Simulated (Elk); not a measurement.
**Br: Kohn–Sham core eigenvalues**

```yaml
crystal:
  lattice:
    - [-1.42349, 1.42349, 3.57752]
    - [1.42349, -1.42349, 3.57752]
    - [1.42349, 1.42349, -3.57752]
  atoms:
    - { symbol: Br, position: [0.00000, 0.00000, 0.00000] }
```

The cell is the one relaxed in the Materials Project (mp-1010048), not relaxed further here; entries there can be hypothetical.

These are results of Elk 11.2.3 with local patches, DFT, PBE, all-electron APW+lo, Dirac cores, scalar-relativistic bands, not measurements.

Sampling and basis: a Γ-centred 16×16×16 k mesh, Fermi–Dirac smearing of 0.0272 eV, R·Kmax = 8 on the mean sphere radius, lmax = 10, no spin polarisation; no run of a second program bears this one out, and levels, gaps and moments can depend on Elk's basis and start.

Levels are Kohn–Sham eigenvalues in eV below the Fermi level. Cores are solved by the Dirac equation on point nuclei, without Breit or QED terms; the bands are scalar-relativistic. These are initial-state values: measured binding energies are usually larger (except deep s levels of the heaviest atoms), while splittings and shifts carry over better.

Br (sphere radius 2.40 bohr, 33.31 e inside): 1s 13308.1, 2s 1726.75, 2p1/2 1554.39, 2p3/2 1506.89, 3s 232.38, 3p1/2 172.45, 3p3/2 165.62

What are the spin–orbit splittings of the core shells of Br?

2p 47.5 eV, 3p 6.8 eV.

Time and hardware: the Elk run behind this took 95 s of wall time on one thread (processor not recorded).
